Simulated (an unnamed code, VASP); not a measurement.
# One calculation of NiO2, two programs

```
Ni O
1.0
     2.43770   -1.40705    0.00000
     2.43770    1.40705    0.00000
    -3.21464    0.00000    9.05062
Ni O
2 4
Direct
  0.00000 0.00000 0.00000
  0.00000 0.00000 0.50000
  0.73800 0.73800 0.11550
  0.73800 0.73800 0.61550
  0.26200 0.26200 0.38450
  0.26200 0.26200 0.88450
```

Alike in both runs: task single point; functional PBE; k mesh 8 × 8 × 2; occupations gaussian, width 0.05 eV; collinear spin, antiferromagnetic start; Hubbard terms Ni d U = 8 eV.

```csv
,VASP,unnamed code
version,VASP 6.6.1,unnamed code
potentials or method,"VASP PAW PBE potentials, release 64 (Ni, O)",unnamed-code PAW
plane-wave cutoff (eV),520,420
valence electrons in the cell,44,60
```

VASP gave:

| Property | Result |
| --- | --- |
| gap on the k mesh at the Fermi level (eV) | 0.34 |
| least direct gap on the mesh (eV) | 0.58 |
| pressure (GPa) | -5.4 |
| largest component of the traceless stress (GPa) | 5.84 |
| rms of the force components (eV/Å) | 0.648 |
| net moment per atom (μB) | 0.00 |
| size of the moment on the site where the two differ most (μB) | 1.13 |

Problem. Which values does the unnamed code return?

Solution. gap on the k mesh at the Fermi level (eV): 0.47; least direct gap on the mesh (eV): 0.71; pressure (GPa): 4.5; largest component of the traceless stress (GPa): 8.33; rms of the force components (eV/Å): 0.347; net moment per atom (μB): 0.00; size of the moment on the site where the two differ most (μB): 1.09.

Site moments also hang on the region over which each program counts them. The programs project onto different local orbitals, so the same U acts differently. Atom by atom the forces differ by 0.313 eV/Å (rms over components). The two sets of potentials don't hold the same shells in valence.

Caveats: forces of over 1 eV/Å show positions far from the minimum, so gaps and moduli don't describe the material at rest (VASP); the magnetic or orbital state may not be the lowest (unnamed code); the pressure holds a Pulay correction of +0.9 GPa for the finite cutoff (unnamed code). The state reached can hang on the start; a lower one may exist. A k mesh can miss the band edges.

Time and hardware:

|  | VASP | unnamed code |
| --- | --- | --- |
| wall time | not given | 12 s |
| run on | 1 core | 2 threads |
| processor | Intel Xeon Platinum 8488C (Sapphire Rapids) | Intel Xeon at 2.7 GHz |
| launch command | `mpirun -np 1 vasp_std > vasp.out` | `dft run input.yaml --threads 2 --pin off --max-ram 5632MiB --backend cpu --events-out ev --progress --plain --runs-dir out` |

Each time is that of a single run on a host shared with other jobs, which can slow it. A time includes anything else that the run computed. The unnamed code was a development build.
